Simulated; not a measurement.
Band structure of CrTe

```
CELL_PARAMETERS angstrom
3.98100 0.00000 0.00000
-1.99050 3.44765 0.00000
0.00000 0.00000 6.21100
ATOMIC_POSITIONS crystal
Cr 0.00000 0.00000 0.00000
Cr 0.00000 0.00000 0.50000
Te 0.33333 0.66667 0.25000
Te 0.66667 0.33333 0.75000
```

Atom numbers follow the list: Cr1, Cr2, Te3, Te4.

The cell is COD entry 9008891, as deposited and not checked against the literature; nothing was relaxed.

Runs of this kind can end on a higher state of the open shell or of the magnetic order, so this needn't be the ground state of the method.

Spin–orbit coupling is left out, though it moves levels of the heavy atoms by tenths of an eV or more.

Computed with an electronic-structure code, DFT, PBE, all-electron LAPW, scalar-relativistic.

The runs use a Γ-centred 10×10×6 k mesh, Fermi–Dirac smearing of 0.05 eV, basis error target 1 meV/atom, spin-polarised from start moments Cr1 3, Cr2 3 μB, ending with a cell moment of 7.13 μB.

Points in fractions of the reciprocal vectors of this cell: Γ (0, 0, 0), M (0.5, 0, 0), K (0.333, 0.333, 0), A (0, 0, 0.5), L (0.5, 0, 0.5), H (0.333, 0.333, 0.5). The path joins them by straight lines in the order Γ–M–K–Γ–A–L–H–A–L; legs that retrace an earlier one aren't tabulated. Energies are in eV from the Fermi level.

Metal or insulator at this level of theory?

No gap opens: metallic or semimetallic.

Tabulate bands 38 to 45 of the spin-up channel, counted from the lowest band of the run, along the path.


```
k (1/Å)  point  band 38  band 39  band 40  band 41  band 42  band 43  band 44  band 45
   0.00      Γ    -1.20    -1.07    -1.07    -0.46    -0.18     2.01     2.01     2.43
   0.23           -1.35    -1.20    -0.99    -0.22     0.15     1.04     1.85     3.37
   0.46           -1.46    -1.22    -1.14    -0.37     0.19     0.84     1.85     3.41
   0.68           -1.54    -1.47    -1.23    -0.80    -0.22     0.80     2.04     3.20
   0.91      M    -1.56    -1.45    -1.23    -1.13    -0.27     0.67     2.13     3.10
   1.04           -1.54    -1.38    -1.24    -1.15    -0.21     0.62     1.49     3.05
   1.17           -1.53    -1.30    -1.19    -1.17    -0.06     0.42     0.76     2.18
   1.31           -1.48    -1.35    -1.25    -0.88     0.00     0.07     0.31     1.71
   1.44      K    -1.41    -1.41    -1.29    -0.48    -0.48     0.14     0.14     1.59
   1.70           -1.45    -1.33    -1.31    -0.79     0.24     0.36     0.42     1.98
   1.96           -1.47    -1.24    -1.16    -0.41     0.65     0.71     0.90     3.31
   2.23           -1.37    -1.21    -0.98    -0.23     0.28     1.06     1.54     3.74
   2.49      Γ    -1.20    -1.07    -1.07    -0.46    -0.18     2.01     2.01     2.43
   2.62           -1.43    -0.77    -0.65    -0.65    -0.31     1.95     1.95     2.57
   2.74           -1.59    -1.31    -0.61    -0.08    -0.08     1.76     1.76     2.93
   2.87           -1.74    -1.49    -0.98     0.48     0.48     1.44     1.44     3.42
   3.00      A    -1.89    -1.32    -1.32     1.01     1.01     1.01     1.01     3.95
   3.22           -1.88    -1.08    -1.08     0.37     0.37     0.84     0.84     4.35
   3.45           -1.79    -0.87    -0.87    -0.12    -0.12     0.48     0.48     3.51
   3.68           -1.62    -1.21    -1.21     0.12     0.12     0.38     0.38     2.75
   3.91      L    -1.51    -1.37    -1.37    -0.05    -0.05     0.75     0.75     2.35
   4.04           -1.49    -1.40    -1.40    -0.30    -0.30     1.04     1.04     2.54
   4.17           -1.50    -1.38    -1.38    -0.61    -0.61     1.40     1.40     3.04
   4.30           -1.59    -1.23    -1.23    -0.83    -0.83     1.65     1.65     3.57
   4.43      H    -1.65    -1.09    -1.09    -0.97    -0.97     1.75     1.75     3.83
   4.70           -1.45    -1.40    -1.40    -0.68    -0.68     1.24     1.24     3.98
   4.96           -1.80    -0.86    -0.86    -0.50    -0.50     0.61     0.61     4.40
   5.22           -1.89    -1.01    -1.01     0.22     0.22     0.79     0.79     4.65
   5.48      A    -1.89    -1.32    -1.32     1.01     1.01     1.01     1.01     3.95
```

The run behind this (4 atoms in its input) needed 96 s on one thread (processor not recorded). The program was a development build.
